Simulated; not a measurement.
## The valence band of MoTe2 as photoemission sees it

What would valence photoemission of MoTe2 look like, and what sets its shape?

Main program and level: unnamed code; DFT, PBEsol, plane-wave PAW, default files, scalar-relativistic, in the first sound run; inputs show where later runs differ.

Experimental background.

“Surface transport and band gap structure of exfoliated 2H-MoTe2 crystals” (2014, arxiv:1407.1219) reports for MoTe2, 2H (alpha), by scanning tunneling spectroscopy (um-thick flakes cleaved in ultrahigh vacuum, 77 K): band gap (smallest (indirect) quasiparticle gap from STS band onsets) 0.96 ± 0.02 eV [Surface tunneling gap from averaged dI/dV curve, with band onsets linearly extrapolated …].

**1. Starting point**

The structure is hexagonal, space group P6_3/mmc (No. 194). Conventional cell: a = 3.518 Å, b = 3.518 Å, c = 13.974 Å, α = 90.00°, β = 90.00°, γ = 120.00°. Te has 3 Mo at 2.72 Å nearest. Nearest to Mo lie 6 Te at 2.72 Å. Farther neighbours and most contacts between anions are not listed.

**2. Self-consistent run, DOS and bands**

First the ground state, then the DOS by atom and shell, which the cross sections turn into spectra. The DOS is taken on a denser mesh than the density.

input.yaml

```yaml
crystal:
  lattice:
    - [3.5182, 0.0, 0.0]
    - [-1.7591, 3.0468505756, 0.0]
    - [0.0, 0.0, 13.9736]
  atoms:
    - { symbol: Te, position: [0.6666666667, 0.3333333333, 0.379] }
    - { symbol: Te, position: [0.3333333333, 0.6666666667, 0.879] }
    - { symbol: Te, position: [0.6666666667, 0.3333333333, 0.121] }
    - { symbol: Te, position: [0.3333333333, 0.6666666667, 0.621] }
    - { symbol: Mo, position: [0.6666666667, 0.3333333333, 0.75] }
    - { symbol: Mo, position: [0.3333333333, 0.6666666667, 0.25] }
kpoints:
  mp_grid: { grid: [12, 12, 2] }
  band_path:
    path:
      - [[0.0, 0.0, 0.0], [0.5, 0.0, 0.0], [0.333333, 0.333333, 0.0], [0.0, 0.0, 0.0], [0.0, 0.0, 0.5], [0.5, 0.0, 0.5], [0.333333, 0.333333, 0.5], [0.0, 0.0, 0.5]]
      - [[0.5, 0.0, 0.5], [0.5, 0.0, 0.0]]
      - [[0.333333, 0.333333, 0.5], [0.333333, 0.333333, 0.0]]
    npoints: 10
scf:
  occupations: { method: fermi_dirac, width: 0.02 }
  n_extra_bands: 16
hamiltonian:
  xc: pbesol
  pseudopotentials: { kind: paw }
output:
  forces: true
  stress: true
  dos:
    projected: true
    de: 0.05
    e_range: [-30, 12]
    nscf_kmesh: { grid: [18, 18, 4] }
  fatbands: true
```

Started as:

```console
dft run input.yaml --threads 4 --pin off --max-ram 8192MiB --backend cpu --events-out ev --progress --plain --runs-dir out
```

Numbers of over 12 decimals in the logs are rounded to 6 here.

What it wrote:

```text
scf.n_extra_bands = 16 over 46 filled bands (N_el = 92.0): the run solves 62 bands
Engine: dft, aarch64-unknown-linux-gnu
Pseudopotentials: kind: paw
Pseudopotential: Te, paw, valence charge 16, recommended cutoff 420 eV (normal), Te.paw
Pseudopotential: Mo, paw, valence charge 14, recommended cutoff 420 eV (normal), Mo.paw
Functional definition: PBEsol
  exchange = pbesol_x
  correlation = pbesol_c
Crystal: 6 atoms, lattice volume = 149.789 Å³
Basis set: ecut = 420 eV, 2909 PW (Γ), exchange–correlation on 48×48×192 points (8 copies of the dense FFT grid, shifted against one another)
Bands: 62, of which v1, the nominal top of the filled ones, is band 46 counted from 1 (45 counted from 0)
Symmetry: 24 space group operations
Space group: P63/mmc (ITA 194), of the structure as read, at distance tolerance 5.3e-5 Å
k-points: 38 of 288
Non-local potential: Te, projectors of the file, l = 0: 2, l = 1: 2, l = 2: 2, l = 3: 2
Non-local potential: Mo, projectors of the file, l = 0: 3, l = 1: 2, l = 2: 2, l = 3: 1
PAW form: soft (Blöchl's): semilocal exchange-correlation on the pseudo side does not see the compensation charge
PAW frozen core: Te, regenerated for the run's functional, and the local potential with it (the file was generated under x = pbe(κ = 0.804, μ = 0.219515), c = pbe(β = 0.066725))
PAW frozen core: Mo, regenerated for the run's functional, and the local potential with it (the file was generated under x = pbe(κ = 0.804, μ = 0.219515), c = pbe(β = 0.066725))
PAW one-centre angular grid: Te, 590 points (default); XC on 64 Gauss nodes
PAW one-centre angular grid: Mo, 590 points (default); XC on 64 Gauss nodes
Initial density: superposition of atomic densities (neutral atoms: chi_scale 0, normalization atom), corrected by the library's trained network
Initial wavefunctions: pseudopotential atomic-orbital guess
Functional: x = pbesol(κ = 0.804, μ = 0.123457), c = pbesol(β = 0.046)
SCF iter   1: F=—  HF=-37402.707279 eV  |F-HF|=—  |Δ(HF+E_count)|=         —  Δρ=5.54e-3  dr2=4.12e-2  ethr=1.77e-3  ⟨swp⟩=6.8  Hψ=9615  notcnv=0  defer=58
preconditioner: auto → Resta (q_TF=auto, 2.515 Å⁻¹)  ε∞=4.9  [insulator: Δε(μ)=0.739 eV  Ē_g=9.222 eV  σ=0.020 eV  W_gap=1.00  n_scr=52 (ndim 8)  ℏωp=18.2 eV  f_vac=0.021  D(μ)=0.00/eV (n_scr^D=0)  ε∞_Penn≈4.9]
SCF iter   2: F=—  HF=-37402.708485 eV  |F-HF|=—  |Δ(HF+E_count)|=   1.21e-3  Δρ=3.10e-3  dr2=1.87e-2  ethr=4.48e-5  ⟨swp⟩=2.8  Hψ=3779  notcnv=0  defer=332
SCF iter   3: F=—  HF=-37402.707919 eV  |F-HF|=—  |Δ(HF+E_count)|=   5.67e-4  Δρ=1.90e-3  dr2=2.49e-3  ethr=2.03e-5  ⟨swp⟩=2.0  Hψ=2555  notcnv=0  defer=332
SCF iter   4: F=—  HF=-37402.708954 eV  |F-HF|=—  |Δ(HF+E_count)|=   1.04e-3  Δρ=5.62e-4  dr2=2.46e-4  ethr=2.71e-6  ⟨swp⟩=2.2  Hψ=2523  notcnv=0  defer=332
SCF iter   5: F=—  HF=-37402.709126 eV  |F-HF|=—  |Δ(HF+E_count)|=   1.71e-4  Δρ=8.98e-5  dr2=1.89e-5  ethr=2.68e-7  ⟨swp⟩=2.0  Hψ=2608  notcnv=0  defer=332
SCF iter   6: F=—  HF=-37402.709158 eV  |F-HF|=—  |Δ(HF+E_count)|=   3.27e-5  Δρ=2.12e-5  dr2=1.01e-6  ethr=2.05e-8  ⟨swp⟩=2.0  Hψ=2663  notcnv=0  defer=332
SCF iter   7: F=-37402.709159 eV  HF=-37402.709159 eV  |F-HF|=7.35e-9  |Δ(HF+E_count)|=   7.20e-7  Δρ=5.21e-6  dr2=4.74e-8  ethr=1.09e-10  ⟨swp⟩=9.9  Hψ=12227  notcnv=0
SCF 1 converged in 7 iterations: F = -37402.709159 eV  dr2 = 4.74e-8
  greatest PAW one-centre occupation: 0.999 electrons in one spin orbital (limit 2), on the Mo atom at site 5 (counted from 0), in its partial waves of l = 0
NSCF: frozen V_eff on 93 k-points
NSCF: frozen V_eff on 111 k-points
SCF converged after 7 iterations
Free energy (F): -37402.709159 eV
Harris-Foulkes:  -37402.709159 eV  (|F-HF|=7.35e-9)
Internal energy: -37402.709159 eV  (E = F + TS)
E sigma→0 (E₀):  -37402.709159 eV
Fermi energy:    12.677179 eV
--- Per-component energies (eV) ---
  E_band       = -1153.626127
  E_kinetic    = 1610.297959
  E_local      = -7406.081218  (includes V_loc(G=0)·N_el)
  E_nonlocal   = -939.295152
  E_hartree    = 4135.932028
  E_xc         = -860.270056
  E_vxc        = -876.312922  (∫ρ·V_xc dr)
  E_paw        = -24628.588353  (= ΣΔE_a)
  E_vpaw       = -1814.095767  (= ΣTr[D̂ρ^β])
  E_aug_tail   = -0.000611  (compensation charges beyond the density's cutoff)
  E_ewald      = -9316.621616
  E_core_change = 1.917859  (= ΣΔE_core)
  E_smearing   = -0.000000  (= −TS)
  E_closure    = -0.000000  (closes the sum)
  Σ components = -37402.709159   (vs F -37402.709159, Δ=0.00e0)
--- Forces (eV/Å), atoms counted from 1 ---
  atom   1  Te     0.00000000    -0.00000000    -0.09022891
  atom   2  Te     0.00000000     0.00000000    -0.09022891
  atom   3  Te     0.00000000    -0.00000000     0.09022891
  atom   4  Te     0.00000000     0.00000000     0.09022891
  atom   5  Mo     0.00000000    -0.00000000     0.00000000
  atom   6  Mo    -0.00000000     0.00000000     0.00000000
  max |Σ_I F_I| component: 2.78e-17 eV/Å
--- Stress (GPa, compression-positive) ---
       -1.312013      -0.000000       0.000000
       -0.000000      -1.312013       0.000000
        0.000000       0.000000      -0.688043
  P = ⅓ Tr σ = -1.1040 GPa (-11.040 kbar)
--- Band table (eV; the first three rows and the last of 38) ---
  k-point 0: bands = [... 42 lower, 11.3157, 11.3157, 12.0138, 12.3317, 15.2347, 15.2347, 15.3670, 15.3670, ... 12 higher]
  k-point 1: bands = [... 42 lower, 11.2981, 11.2981, 12.2516, 12.2516, 15.2723, 15.2723, 15.2723, 15.2723, ... 12 higher]
  k-point 2: bands = [... 42 lower, 11.2921, 11.2926, 12.2061, 12.2307, 14.8683, 14.9751, 15.0150, 15.1395, ... 12 higher]
  k-point 37: bands = [... 42 lower, 10.3427, 10.3427, 12.1076, 12.1076, 13.3011, 13.3011, 13.9386, 13.9386, ... 12 higher]
```

The job ended after 26 s (4 threads of Arm Neoverse V2, shared host; peak memory 0.8 GiB).

Numbers from this step:

```
free energy                                    : -37402.7092 eV
Fermi energy                                   : 12.68 eV
symmetry operations                            : 24
pressure                                       : -1.104 GPa
gap on the k-mesh                              : 0.7370 eV
zero of energy                                 : valence-band maximum
share of occupied states in no projected shell : 0.011 of the occupied states in the window
gap on the path                                : 0.6851 eV
least direct gap on the path                   : 1.038 eV
valence top on path                            : 0 eV
```

Electronic bands along the path, in eV, zero at the valence-band maximum; v1 is the highest filled band, c1 the lowest empty one:

```tsv
point	v4	v3	v2	v1	c1	c2	c3	c4
Γ	-1.02	-1.02	-0.32	0.00	2.90	2.90	3.04	3.04
halfway	-1.15	-1.10	-0.91	-0.83	1.17	1.77	1.87	1.92
M	-1.03	-0.97	-0.60	-0.31	1.26	1.32	1.44	1.78
halfway	-1.94	-1.63	-0.53	-0.27	1.18	1.31	1.74	1.78
K	-1.83	-1.83	-0.32	-0.08	0.96	0.96	1.13	2.17
halfway	-1.10	-0.83	-0.82	-0.68	0.80	1.56	1.56	1.59
Γ	-1.02	-1.02	-0.32	0.00	2.90	2.90	3.04	3.04
halfway	-1.02	-1.02	-0.20	-0.02	2.91	2.91	2.99	2.99
A	-1.03	-1.03	-0.08	-0.08	2.94	2.94	2.94	2.94
halfway	-1.18	-1.18	-0.89	-0.89	1.45	1.45	2.00	2.00
L	-0.98	-0.98	-0.46	-0.46	1.29	1.29	1.63	1.63
halfway	-1.88	-1.88	-0.40	-0.40	1.26	1.26	1.79	1.79
H	-1.99	-1.99	-0.22	-0.22	0.97	0.97	1.61	1.61
halfway	-1.08	-1.08	-0.73	-0.73	1.10	1.10	1.71	1.71
A	-1.03	-1.03	-0.08	-0.08	2.94	2.94	2.94	2.94
jump to L	-0.98	-0.98	-0.46	-0.46	1.29	1.29	1.63	1.63
halfway	-1.01	-0.97	-0.56	-0.36	1.27	1.31	1.50	1.74
M	-1.03	-0.97	-0.60	-0.31	1.26	1.32	1.44	1.78
jump to H	-1.99	-1.99	-0.22	-0.22	0.97	0.97	1.61	1.61
halfway	-1.90	-1.90	-0.30	-0.13	0.97	0.97	1.27	1.98
K	-1.83	-1.83	-0.32	-0.08	0.96	0.96	1.13	2.17
```

Of the projections kept (Te s, Te p, Mo s, Mo d, not projected), the largest for each band there; the rest of the weight can lie on other orbitals:

```tsv
point	v4	v3	v2	v1	c1	c2	c3	c4
Γ	Mo d 0.78	Mo d 0.78	Te p 0.97	Mo d 0.65	Te p 0.77	Te p 0.77	Te p 0.78	Te p 0.78
M	Mo d 0.46	Mo d 0.64	Te p 0.89	Te p 0.84	Mo d 0.91	Mo d 0.87	Mo d 0.79	Mo d 0.77
K	Te p 0.59	Te p 0.59	Mo d 0.84	Mo d 0.83	Mo d 0.81	Mo d 0.81	Mo d 0.54	Mo d 0.53
Γ	Mo d 0.78	Mo d 0.78	Te p 0.97	Mo d 0.65	Te p 0.77	Te p 0.77	Te p 0.78	Te p 0.78
A	Mo d 0.77	Mo d 0.77	Mo d 0.51	Mo d 0.51	Te p 0.77	Te p 0.77	Te p 0.77	Te p 0.77
L	Mo d 0.56	Mo d 0.56	Te p 0.86	Te p 0.86	Mo d 0.89	Mo d 0.89	Mo d 0.78	Mo d 0.78
```

The DOS has structure finer than the step of the table below, so its rows give means over 1 eV, whole bins alone (the curve runs from -14.5 to 6.86 eV). Peaks (eV: height): total -4.8: 8.33, -1.6: 8.40, -1.4: 9.20, 1.6: 11.2; Te 5p -4.8: 6.04, -1.8: 4.67, -1.4: 4.45, 3.2: 3.97; Mo 4d -1.4: 4.38, -1.0: 4.72, -0.5: 4.24, 1.6: 7.88; Te 5s -10.6: 5.76; Mo 5s -12.6: 0.352, 1.6: 0.336, 5.0: 0.620, 6.6: 0.646.

* holds the states left over by the projection beside any projected weight of its own. DOS against E, zero at the valence-band maximum; means over each step; values in states/eV/cell:

```tsv
E (eV)	total	Te 5p	Mo 4d	Te 5s	Mo 5s	Mo 5p*	Te 4d
-14	0	0	0	0	0	0	0
-13	0.439	0.0131	0.00311	0.273	0.148	6.8e-4	1.4e-5
-12	1.92	0.120	0.0493	1.46	0.282	0.0127	1.6e-4
-11	4.97	0.216	0.440	4.13	0.151	0.0345	5.7e-4
-10	0.664	0.00681	0.101	0.555	4.1e-4	0.00131	4.1e-5
-9	0	0	0	0	0	0	0
-8	0	0	0	0	0	0	0
-7	0	0	0	0	0	0	0
-6	0.422	0.311	0.0591	0.0106	0.0379	0.00363	1.1e-4
-5	4.57	3.23	0.988	0.105	0.194	0.0492	0.00192
-4	3.69	2.42	0.929	0.176	0.110	0.0514	0.00174
-3	5.41	3.17	1.83	0.219	0.104	0.0896	0.00311
-2	6.11	3.19	2.61	0.158	0.0386	0.111	0.00327
-1	6.12	2.72	3.13	0.0847	0.0434	0.142	0.00281
0	1.68	0.695	0.898	0.0289	0.0188	0.0348	4.0e-4
1	3.49	0.827	2.44	0.0634	0.0541	0.110	0.00125
2	6.63	2.45	3.65	0.154	0.0930	0.281	0.00273
3	4.24	2.27	1.57	0.131	0.0279	0.236	0.00160
4	2.24	0.872	0.666	0.0773	0.311	0.317	8.0e-4
5	1.59	0.197	0.0867	0.0240	0.499	0.779	6.5e-4
6	2.52	0.205	0.0633	0.0767	0.419	1.75	4.2e-4
```

This run's widths, added to any smearing of the DOS itself: Gaussian 0.6 eV, Lorentzian 0.1 eV plus 0.08 an eV of depth. Table of intensity by binding energy, zero at the valence-band maximum; values in % of the maximum within 13 eV:

```tsv
binding energy (eV)	21.2 eV	40.8 eV	1486.7 eV	5414.7 eV
-1	2.05	2.06	2.20	1.88
0	25.7	28.2	24.9	17.7
1	87.0	93.8	83.5	59.1
2	84.9	83.4	86.0	69.4
3	67.3	59.4	72.4	65.8
4	47.7	36.9	53.9	53.7
5	46.3	32.9	52.3	53.5
6	9.59	6.61	11.8	12.9
7	2.34	1.92	3.90	4.94
8	1.34	1.36	3.77	5.61
9	1.30	1.78	6.70	11.0
10	3.42	5.90	25.3	42.9
11	5.63	11.4	57.4	99.4
12	-	4.97	32.0	56.4
13	-	1.75	11.7	20.7
14	-	0.716	3.99	6.92
```

Maxima picked by a test of local sharpness, so broad peaks and shoulders can be missing; peaks within 0.45 eV of a curve's cut are left out. Valence peaks, by row:

```tsv
photon energy (eV)	binding energy (eV)	height (% of the maximum within 13 eV)	main shell	its share (%)
21.2	10.71	6.349	Mo 4d	78.13
21.2	4.71	52.64	Te 5p	63.34
21.2	1.51	100	Mo 4d	58.63
40.8	10.81	11.94	Mo 4d	68.12
40.8	4.66	38.58	Mo 4d	75.31
40.8	1.46	100	Mo 4d	88.41
1487	10.91	57.9	Te 5s	88.19
1487	4.71	58.92	Te 5p	68.01
1487	1.56	100	Te 5p	49.99
5415	10.91	100	Te 5s	95.46
5415	4.71	59.19	Te 5p	83.09
5415	3.31	67.74	Te 5p	76.2
5415	1.61	79.38	Te 5p	77.58
```

Shapes are the site's partial DOS without matrix elements, which overweights lines from ligand s bands. Table of intensity, Mo L-beta2 by emission energy less the core level's binding energy, zero at the valence-band maximum; read off at these points:

```tsv
emission energy less the core level's binding energy (eV)	intensity, Mo L-beta2 (% of the unpolarised maximum)
-14.50	2.10
-14.00	2.49
-13.50	3.02
-13.00	3.77
-12.50	4.83
-12.00	6.27
-11.50	7.93
-11.00	9.26
-10.50	9.44
-10.00	8.52
-9.50	7.48
-9.00	6.95
-8.50	7.02
-8.00	7.66
-7.50	8.93
-7.00	11.0
-6.50	14.4
-6.00	19.8
-5.50	27.7
-5.00	36.9
-4.50	45.3
-4.00	53.5
-3.50	63.6
-3.00	74.8
-2.50	85.8
-2.00	95.1
-1.50	99.9
-1.44	100.0
-1.00	95.8
-0.50	80.7
0.00	56.7
0.50	36.0
1.00	23.5
```

Sums over each group's atoms; left-over states aren't shared out by site. Site centres, by row:

```tsv
group	element	shell	occupied states	centre of occupied part (eV)	centre up to the window's top (eV)
Te1	Te	5s	7.2	-10.29	-9.225
Te1	Te	5p	16.09	-3.106	-1.327
Te1	Te	4d	0.01415	-3.148	-1.026
Mo5	Mo	5s	1.127	-8.011	-0.2252
Mo5	Mo	4d	11.04	-2.641	-0.5494
```

Shapes are the site's partial DOS without matrix elements, which overweights lines from ligand s bands. Emission peaks, by row:

```tsv
line	energy (eV)	height (%)
Mo L-beta2	-1.46	100
```

Recipe: projected DOS times atomic cross section and asymmetry factor (linear light, 10° from the polarisation), occupied states only, Fermi edge at 300 K, a Lorentzian width of 0.1 eV growing by 0.08 eV per eV of binding energy, and a resolution of 0.6 eV. Curves are cut 10 eV under the photon energy, above any shell that the free atom's threshold puts out of reach, or at the lower edge of the window: 11.2 eV at 21.2 eV, 14.6 eV at 40.8 eV, 14.6 eV at 1486.7 eV and 14.6 eV at 5414.7 eV. A star in tables and legends marks shells that hold the states left over by the projection (1.1 % of the filled ones), a stand-in for orbitals that the files don't project on. Matrix elements of the solid and inelastic losses aren't modelled, nor non-dipole terms, which matter above 3 keV.

Share of each shell in the spectrum's area (%), by photon energy:

```tsv
shell	21.2 eV	40.8 eV	1486.7 eV	5414.7 eV
Te 5s	0.2	2.5	26.8	45.8
Te 5p	46.2	13.4	40.8	45.8
Mo 5s	0.0	0.2	1.1	1.7
Mo 4d	53.5	83.8	30.9	6.5
```

At this level the gap is 0.69 eV on the path.

[end of part 1 of 3]

[Logs are printed without paths, hosts, clocks, repeated set-up lines and the standing remarks that a program may print on its own settings, such as how far it seeks lower states.]

[Hosts, paths, dates, database ids (printed as entryN), source tags and the programs' standing remarks are cut or masked in the printed files.]

[Maps of the electrostatic potential energy from the program leave out the sawtooth potential of an applied field or a dipole correction, so their vacuum need not be flat; work functions include it.]

[Peak lists hold at most the 14 tallest peaks of each spectrum; further lines can be left out.]
